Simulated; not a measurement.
# CrWN2 (R3m): notebook

Runs on CrWN2. Level: r2SCAN. Tasks: single point, equation of state.

Everything below comes from runs of the program. Logs are shortened: lines on timing, memory, paths and dates and some standing lists are left out, and cuts for length are marked.

## 1. The crystal as given

Symmetry: R3m, No. 160, trigonal system. Conventional cell: a = 2.857 Å, b = 2.857 Å, c = 15.989 Å, α = 90.00°, β = 90.00°, γ = 120.00°. W (site symmetry 3m) is surrounded by 6 N at 2.13 to 2.14 Å. Cr (site symmetry 3m) has 6 N at 2.11 Å as nearest neighbours. N (site symmetry 3m) is surrounded by 3 Cr at 2.11 Å and 3 W at 2.13 Å. N (site symmetry 3m) is surrounded by 3 Cr at 2.11 Å and 3 W at 2.14 Å.

The cell comes from a database or a generator and needn't be the stable form of this composition.

## 2. Single point, r2SCAN, collinear spin, ferromagnetic start, 8.85 Å³/atom (volume scaled by 0.94)

The input, input.yaml:

```yaml
crystal:
  lattice:
    - [1.3992964931, 0.807884207, 5.2207501654]
    - [-1.3992964931, 0.807884207, 5.2207501654]
    - [0.0, -1.615768414, 5.2207501654]
  atoms:
    - { symbol: W, position: [0.001612, 0.001612, 0.001612] }
    - { symbol: Cr, position: [0.167906, 0.167906, 0.167906], spin: 3.0 }
    - { symbol: "N", position: [0.752632, 0.752632, 0.752632] }
    - { symbol: "N", position: [0.583049, 0.583049, 0.583049] }
hamiltonian:
  xc: r2scan
  pseudopotentials: { kind: paw }
magnetization:
  spin_polarized: true
kpoints:
  mp_grid: { grid: [11, 11, 11] }
scf:
  occupations: { method: fermi_dirac, width: 0.05 }
output:
  forces: true
  stress: true
  eigenvalues: true
```

Potentials or basis: built-in PAW.

Run with:

```sh
$ dft run input.yaml --threads 2 --pin off --max-ram 5632MiB --backend cpu --events-out ev --progress --plain --runs-dir out
```

Log:

```text
Warning: RAYON_NUM_THREADS=2 ignored (pool sized by the plan → 2); use --threads N
basis.fft_grid_basis auto: the FFT boxes are laid along the combinations [[1, 0, -1], [0, 1, -1], [0, 0, 1]] of the cell's own vectors, 2.799, 2.799 and 5.465 Å long. The dense box has 24×24×40 points. Along the cell's own vectors, as sized, it would have 40×40×40, 2.78 times as many. Of the 6 symmetry operations that the crystal satisfies within crystal.symmetry.tolerance (time reversal apart; of a slab, those that keep its plane) the dense box along the cell's own vectors carries 6, and the one as laid loses 4 of those. basis.fft_grid_basis: typed keeps the cell's own vectors: state it where this run's energies or levels are differenced outside the engine with another run's, or held beside a run that keeps those vectors.
Engine: dft, x86_64-unknown-linux-gnu
Pseudopotentials: kind: paw
Pseudopotential: W, paw, valence charge 14, recommended cutoff 500 eV (meta_gga), W.paw
Pseudopotential: Cr, paw, valence charge 14, recommended cutoff 500 eV (meta_gga), Cr.paw
Pseudopotential: N, paw, valence charge 5, recommended cutoff 500 eV (meta_gga), N.paw
Functional definition: r2SCAN
  parameter k0 = 0.174
  parameter k1 = 0.065
  parameter a1 = 4.9479
  exchange = r2scan_x(k0 = k0, k1 = k1, a1 = a1)
  correlation = r2scan_c
Crystal: 4 atoms, lattice volume = 35.411 Å³
Basis set: ecut = 500 eV, 871 PW (Γ), FFT grids on a1−a3, a2−a3, a3, exchange–correlation on 96×96×160 points (64 copies of the dense FFT grid, shifted against one another)
Bands: 25, of which v1, the nominal top of the filled ones, is band 19 counted from 1 (18 counted from 0)
Symmetry: 6 space group operations
Space group: R3m (ITA 160), of the structure as read, at distance tolerance 3.3e-5 Å
Magnetic group: BNS 160.65 (UNI 1295), of the structure as read, at distance tolerance 3.3e-5 Å
k-points: 146 of 1331 (time reversal used)
Non-local potential: W, projectors of the file, l = 0: 3, l = 1: 2, l = 2: 2, l = 3: 1
Non-local potential: Cr, projectors of the file, l = 0: 3, l = 1: 2, l = 2: 3, l = 3: 1
Non-local potential: N, projectors of the file, l = 0: 2, l = 1: 2, l = 2: 1
PAW form: soft (Blöchl's): semilocal exchange-correlation on the pseudo side does not see the compensation charge
PAW frozen core: W, regenerated for the run's functional (the file was generated under x = pbe(κ = 0.804, μ = 0.2195149727645171), c = pbe(β = 0.06672455060314922))
PAW frozen core: Cr, regenerated for the run's functional (the file was generated under x = pbe(κ = 0.804, μ = 0.2195149727645171), c = pbe(β = 0.06672455060314922))
PAW frozen core: N, regenerated for the run's functional (the file was generated under x = pbe(κ = 0.804, μ = 0.2195149727645171), c = pbe(β = 0.06672455060314922))
PAW one-centre angular grid: W, 590 points (default); XC on 160 Gauss nodes
PAW one-centre angular grid: Cr, 590 points (default); XC on 160 Gauss nodes
[... 21 lines left out ...]
SCF iter  13: F=—  HF=-14551.417376 eV  |F-HF|=—  |Δ(HF+E_count)|=   1.23e-5  Δρ=3.79e-5 (↑3.79e-5 ↓3.25e-5)  dr2=6.80e-7  dr2_τ=3.07e-8  dr2_m=1.21e-8  M=2.544 μB ∫|m|=2.607 μB  β_m=1.00  ethr=1.07e-8  ⟨swp⟩=2.0  Hψ=12640  notcnv=0  defer=184  κ⁻¹=2.5e-5(r=8)
SCF iter  14: F=—  HF=-14551.417378 eV  |F-HF|=—  |Δ(HF+E_count)|=   1.69e-6  Δρ=1.72e-5 (↑1.59e-5 ↓1.72e-5)  dr2=2.20e-7  dr2_τ=4.27e-9  dr2_m=1.81e-9  M=2.544 μB ∫|m|=2.607 μB  β_m=1.00  ethr=1.79e-9  ⟨swp⟩=2.0  Hψ=12585  notcnv=0  defer=184  κ⁻¹=1.6e-6(r=8)
SCF iter  15: F=-14551.417378 eV  HF=-14551.417378 eV  |F-HF|=1.70e-8  |Δ(HF+E_count)|=   2.25e-7  Δρ=9.08e-6 (↑8.10e-6 ↓9.08e-6)  dr2=9.01e-8  dr2_τ=1.13e-9  dr2_m=1.10e-9  M=2.544 μB ∫|m|=2.607 μB  ethr=2.63e-10  ⟨swp⟩=5.4  Hψ=30166  notcnv=0
SCF 1 converged in 15 iterations: F = -14551.417378 eV  dr2 = 9.01e-8
the search or the solves at the SCF's close seem to have found levels that the self-consistency loop had missed (the run counts 1). By its estimate they hold under 1e-12 electrons; where the run keeps them, the occupations were computed again with them
this state was not tested for a lower state beside it, because the mixer in use, unlike msr1, does not test its closes by its own steps (another_mixer; see scf.mixing.algorithm and scf.lower_state_search)
SCF converged after 15 iterations
Magnetization: 2.5441 μB (20.2720 up, 17.7280 down)
Absolute magnetization: 2.6093 μB (∫|ρ↑−ρ↓|, with the PAW one-centre terms)
Spin contamination: 0.0742 ħ² per cell (⟨S²⟩ above its minimum at these occupations)
Per-site moments (μB) at R_I (Å): [(0.02097538996369072, 0.8609478151441673), (2.1088929704043347, 0.8506403592948586), (0.019221387080384806, 0.8511664970365628), (0.04043589834683608, 0.8506403592948586)]
Free energy (F): -14551.417378 eV
Harris-Foulkes:  -14551.417378 eV  (|F-HF|=1.70e-8)
Internal energy: -14551.404297 eV  (E = F + TS)
E sigma→0 (E₀):  -14551.410838 eV
Entropy (-TS):   -0.013081 eV (-3.270 meV/atom)
Fermi energy:    22.292134 eV
--- Per-component energies (eV) ---
  E_band       = -151.950038
  E_kinetic    = 1073.569493
  E_local      = -1993.861853  (includes V_loc(G=0)·N_el)
  E_nonlocal   = 175.352920
  E_hartree    = 808.729862
  E_xc         = -510.297935
  E_vxc        = -634.223645  (∫ρ·V_xc dr)
  E_paw        = -10058.213076  (= ΣΔE_a)
  E_vpaw       = -425.576664  (= ΣTr[D̂ρ^β])
  E_aug_tail   = 0.000202  (compensation charges beyond the density's cutoff)
  E_vtau       = 35.334884  (kinetic-family band-sum trace: ∫τ·v_τ [+ j·A + Jᵃ·Aᵃ] dr)
  E_ewald      = -4045.764505
  E_core_change = -0.919405  (= ΣΔE_core)
  E_smearing   = -0.013081  (= −TS)
  E_closure    = 0.000000  (closes the sum)
  Σ components = -14551.417378   (vs F -14551.417378, Δ=0.00e0)
--- Forces (eV/Å), atoms counted from 1 ---
  atom   1  W     -0.00000000     0.00000000    -0.84677286
  atom   2  Cr     0.00000000     0.00000000     0.22298472
  atom   3  N      0.00000000     0.00000000     0.83112950
  atom   4  N      0.00000000     0.00000000    -0.20740907
  max |Σ_I F_I| component: 6.77e-5 eV/Å
--- Stress (GPa, compression-positive) ---
       32.702069      -0.000000       0.000000
        0.000000      32.702069      -0.000000
        0.000000      -0.000000      25.964789
  P = ⅓ Tr σ = 30.4563 GPa (304.563 kbar)
--- Band table (eV; the first three rows and the last of 292) ---
  k-point 0 ↑: bands = ["-55.4838", "-54.0286", "-24.3000", "-24.1438", "-24.1438", "-19.4095", "-18.5932", "-18.5932", "1.7518", "4.7406", "11.0070", "16.2599", "16.2599", "16.2871", "16.2871", "17.0561", "18.4593", "19.7025", "19.7025", "22.0622", "22.1606", "22.1606", "23.5221", "23.5221", "25.6177"]
  k-point 1 ↑: bands = ["-55.4755", "-54.0253", "-24.2945", "-24.1692", "-24.1496", "-19.3905", "-18.6995", "-18.6161", "1.9466", "4.6853", "11.2743", "15.7417", "16.1238", "16.1410", "16.4755", "17.1519", "18.0100", "19.6102", "19.7531", "21.8970", "21.9210", "22.6403", "23.5801", "23.7982", "25.4851"]
  k-point 2 ↑: bands = ["-55.4530", "-54.0163", "-24.2797", "-24.2372", "-24.1651", "-19.3388", "-18.9776", "-18.6769", "2.4804", "4.5405", "11.9362", "14.7250", "15.6173", "15.9758", "16.7234", "16.8806", "17.7630", "19.2602", "19.9652", "21.5264", "21.6382", "23.1652", "24.1268", "24.3587", "25.5325"]
  k-point 145 ↓: bands = ["-55.4534", "-50.9725", "-21.3792", "-20.9827", "-20.9597", "-19.4027", "-18.6593", "-18.5762", "2.7549", "3.7062", "13.1254", "15.0016", "15.4018", "15.8952", "17.4983", "17.5175", "19.6952", "21.2639", "22.0537", "23.0526", "23.3329", "23.4896", "25.1394", "25.4249", "26.1834"]
```

Run time: 24 s. Hardware: 2 threads of Intel Xeon 6975P-C (Granite Rapids), shared host; peak memory 0.74 GiB.

Results:

- Free energy: -14551.4174 eV
- Pressure: 30.5 GPa
- Largest force: 0.847 eV/Å
- Band gap on the k mesh: none (metal or under the smearing width)
- Net moment: 2.54 μB per cell
- Absolute moment: 2.61 μB per cell
- Site moments: W +0.02; Cr +2.11; N +0.02, +0.04 μB

Caveat: the magnetic or orbital state may not be the lowest; a cell with one magnetic atom can't hold antiferromagnetic order, which such compounds often take; the PAW data sets come from PBE, with cores solved anew for the run's functional, which leaves a small shift of forces and pressure.

## 3. Single point, r2SCAN, collinear spin, ferromagnetic start, 9.04 Å³/atom (volume scaled by 0.96)

Edit input.yaml of step 2 so:

```diff
@@ -2,5 +2,5 @@
   lattice:
-    - [1.3992964931, 0.807884207, 5.2207501654]
-    - [-1.3992964931, 0.807884207, 5.2207501654]
-    - [0.0, -1.615768414, 5.2207501654]
+    - [1.4091510185, 0.8135737198, 5.257517223]
+    - [-1.4091510185, 0.8135737198, 5.257517223]
+    - [0.0, -1.6271474397, 5.257517223]
   atoms:
```

Potentials or basis: built-in PAW.

Run with:

```sh
$ dft run input.yaml --threads 2 --pin off --max-ram 5632MiB --backend cpu --events-out ev --progress --plain --runs-dir out
```

Run time: 24 s. Hardware: 2 threads of Intel Xeon 6975P-C (Granite Rapids), shared host; peak memory 0.77 GiB.

It converged, with:

- Free energy: -14551.5385 eV
- Pressure: 21.3 GPa
- Largest force: 0.814 eV/Å
- Band gap on the k mesh: none (metal or under the smearing width)
- Net moment: 2.61 μB per cell
- Absolute moment: 2.68 μB per cell
- Site moments: W +0.02; Cr +2.17; N +0.01, +0.04 μB

Caveat: the magnetic or orbital state may not be the lowest; a cell with one magnetic atom can't hold antiferromagnetic order, which such compounds often take; the PAW data sets come from PBE, with cores solved anew for the run's functional, which leaves a small shift of forces and pressure.

## 4. Single point, r2SCAN, collinear spin, ferromagnetic start, 9.23 Å³/atom (volume scaled by 0.98)

Edit input.yaml of step 3 so:

```diff
@@ -2,5 +2,5 @@
   lattice:
-    - [1.4091510185, 0.8135737198, 5.257517223]
-    - [-1.4091510185, 0.8135737198, 5.257517223]
-    - [0.0, -1.6271474397, 5.257517223]
+    - [1.4188696085, 0.8191847504, 5.2937771083]
+    - [-1.4188696085, 0.8191847504, 5.2937771083]
+    - [0.0, -1.6383695008, 5.2937771083]
   atoms:
```

Run with:

```sh
$ dft run input.yaml --threads 2 --pin off --max-ram 5632MiB --backend cpu --events-out ev --progress --plain --runs-dir out
```

Run time: 24 s. Hardware: 2 threads of Intel Xeon 6975P-C (Granite Rapids), shared host; peak memory 0.77 GiB.

The run converged. Its results:

- Free energy: -14551.6190 eV
- Pressure: 13.1 GPa
- Largest force: 0.788 eV/Å
- Band gap on the k mesh: none (metal or under the smearing width)
- Net moment: 2.69 μB per cell
- Absolute moment: 2.76 μB per cell
- Site moments: W +0.03; Cr +2.24; N +0.01, +0.03 μB

Caveat: the magnetic or orbital state may not be the lowest; a cell with one magnetic atom can't hold antiferromagnetic order, which such compounds often take; the PAW data sets come from PBE, with cores solved anew for the run's functional, which leaves a small shift of forces and pressure.

## 5. Single point, r2SCAN, collinear spin, ferromagnetic start, 9.42 Å³/atom

Edit input.yaml of step 4 so:

```diff
@@ -2,5 +2,5 @@
   lattice:
-    - [1.4188696085, 0.8191847504, 5.2937771083]
-    - [-1.4188696085, 0.8191847504, 5.2937771083]
-    - [0.0, -1.6383695008, 5.2937771083]
+    - [1.4284568561, 0.8247199504, 5.3295469576]
+    - [-1.4284568561, 0.8247199504, 5.3295469576]
+    - [0.0, -1.6494399008, 5.3295469576]
   atoms:
```

Run with:

```sh
$ dft run input.yaml --threads 2 --pin off --max-ram 5632MiB --backend cpu --events-out ev --progress --plain --runs-dir out
```

Wall time 22 s (2 threads of Intel Xeon 6975P-C (Granite Rapids), shared host); peak memory 0.78 GiB.

The run converged. Its results:

| Quantity | Value |
| --- | --- |
| Free energy | -14551.6636 eV |
| Pressure | 6.0 GPa |
| Largest force | 0.766 eV/Å |
| Band gap on the k mesh | none (metal or under the smearing width) |
| Net moment | 2.79 μB per cell |
| Absolute moment | 2.87 μB per cell |
| Site moments | W +0.04; Cr +2.33; N +0.00, +0.03 μB |

Caveat: the magnetic or orbital state may not be the lowest; a cell with one magnetic atom can't hold antiferromagnetic order, which such compounds often take; the PAW data sets come from PBE, with cores solved anew for the run's functional, which leaves a small shift of forces and pressure.

## 6. Single point, r2SCAN, collinear spin, ferromagnetic start, 9.61 Å³/atom (volume scaled by 1.02)

Edit input.yaml of step 5 so:

```diff
@@ -2,5 +2,5 @@
   lattice:
-    - [1.4284568561, 0.8247199504, 5.3295469576]
-    - [-1.4284568561, 0.8247199504, 5.3295469576]
-    - [0.0, -1.6494399008, 5.3295469576]
+    - [1.437917111, 0.8301818311, 5.3648429992]
+    - [-1.437917111, 0.8301818311, 5.3648429992]
+    - [0.0, -1.6603636622, 5.3648429992]
   atoms:
@@ -23 +23,5 @@
   eigenvalues: true
+  write_density: true
+  write_potential: true
+  elf: true
+  volumetric_format: npy
```

Potentials or basis: built-in PAW.

Run with:

```sh
$ dft run input.yaml --threads 2 --pin off --max-ram 5632MiB --backend cpu --events-out ev --progress --plain --runs-dir out
```

Wall time 29 s (2 threads of Intel Xeon 6975P-C (Granite Rapids), shared host); peak memory 0.77 GiB.

It converged, with:

```yaml
Free_energy: -14551.6765 eV
Pressure: -0.4 GPa
Largest_force: 0.743 eV/Å
Band_gap_on_the_k_mesh: none (metal or under the smearing width)
Net_moment: 2.90 μB per cell
Absolute_moment: 2.97 μB per cell
Site_moments: W +0.05; Cr +2.41; N -0.00, +0.03 μB
```

Caveat: the magnetic or orbital state may not be the lowest; a cell with one magnetic atom can't hold antiferromagnetic order, which such compounds often take; the PAW data sets come from PBE, with cores solved anew for the run's functional, which leaves a small shift of forces and pressure.

## 7. Single point, r2SCAN, collinear spin, ferromagnetic start, 9.79 Å³/atom (volume scaled by 1.04)

Edit input.yaml of step 6 so:

```diff
@@ -2,5 +2,5 @@
   lattice:
-    - [1.437917111, 0.8301818311, 5.3648429992]
-    - [-1.437917111, 0.8301818311, 5.3648429992]
-    - [0.0, -1.6603636622, 5.3648429992]
+    - [1.4472544967, 0.8355727733, 5.3996806182]
+    - [-1.4472544967, 0.8355727733, 5.3996806182]
+    - [0.0, -1.6711455465, 5.3996806182]
   atoms:
@@ -23,5 +23 @@
   eigenvalues: true
-  write_density: true
-  write_potential: true
-  elf: true
-  volumetric_format: npy
```

Run with:

```sh
$ dft run input.yaml --threads 2 --pin off --max-ram 5632MiB --backend cpu --events-out ev --progress --plain --runs-dir out
```

Run time: 23 s. Hardware: 2 threads of Intel Xeon 6975P-C (Granite Rapids), shared host; peak memory 0.77 GiB.

The run converged. Its results:

- Free energy: -14551.6613 eV
- Pressure: -6.0 GPa
- Largest force: 0.721 eV/Å
- Band gap on the k mesh: none (metal or under the smearing width)
- Net moment: 3.01 μB per cell
- Absolute moment: 3.09 μB per cell
- Site moments: W +0.06; Cr +2.50; N -0.01, +0.02 μB

Caveat: the magnetic or orbital state may not be the lowest; a cell with one magnetic atom can't hold antiferromagnetic order, which such compounds often take; the PAW data sets come from PBE, with cores solved anew for the run's functional, which leaves a small shift of forces and pressure.

## 8. Single point, r2SCAN, collinear spin, ferromagnetic start, 9.98 Å³/atom (volume scaled by 1.06)

Edit input.yaml of step 7 so:

```diff
@@ -2,5 +2,5 @@
   lattice:
-    - [1.4472544967, 0.8355727733, 5.3996806182]
-    - [-1.4472544967, 0.8355727733, 5.3996806182]
-    - [0.0, -1.6711455465, 5.3996806182]
+    - [1.4564729268, 0.8408950363, 5.4340744157]
+    - [-1.4564729268, 0.8408950363, 5.4340744157]
+    - [0.0, -1.6817900727, 5.4340744157]
   atoms:
```

Run with:

```sh
$ dft run input.yaml --threads 2 --pin off --max-ram 5632MiB --backend cpu --events-out ev --progress --plain --runs-dir out
```

Run time: 22 s. Hardware: 2 threads of Intel Xeon 6975P-C (Granite Rapids), shared host; peak memory 0.78 GiB.

It converged, with:

```
Free energy            : -14551.6213 eV
Pressure               : -10.9 GPa
Largest force          : 0.709 eV/Å
Band gap on the k mesh : none (metal or under the smearing width)
Net moment             : 3.13 μB per cell
Absolute moment        : 3.22 μB per cell
Site moments           : W +0.07; Cr +2.60; N -0.01, +0.02 μB
```

Caveat: the magnetic or orbital state may not be the lowest; a cell with one magnetic atom can't hold antiferromagnetic order, which such compounds often take; the PAW data sets come from PBE, with cores solved anew for the run's functional, which leaves a small shift of forces and pressure.

## 9. Equation of state, r2SCAN, collinear spin, ferromagnetic start

Potentials or basis: built-in PAW.

No new run: the results of the series are fitted here.

What came out:

```
Equilibrium volume                        : 9.59 Å³/atom
Bulk modulus at fixed shape and positions : 306 GPa
Pressure derivative of the bulk modulus   : 5.3
```

Energy against volume, from the lowest point:
```csv
volume (Å³/atom),energy (meV/atom)
8.853,64.78
9.041,34.49
9.230,14.37
9.418,3.22
9.606,0.00
9.795,3.81
9.983,13.79
```

Caveat: the magnetic or orbital state may not be the lowest; the cell was scaled at fixed shape and fractional positions, which overstates the stiffness of a crystal with free parameters, most of all of layers and chains; the PAW data sets were made with another functional, which shifts forces and pressure a little.
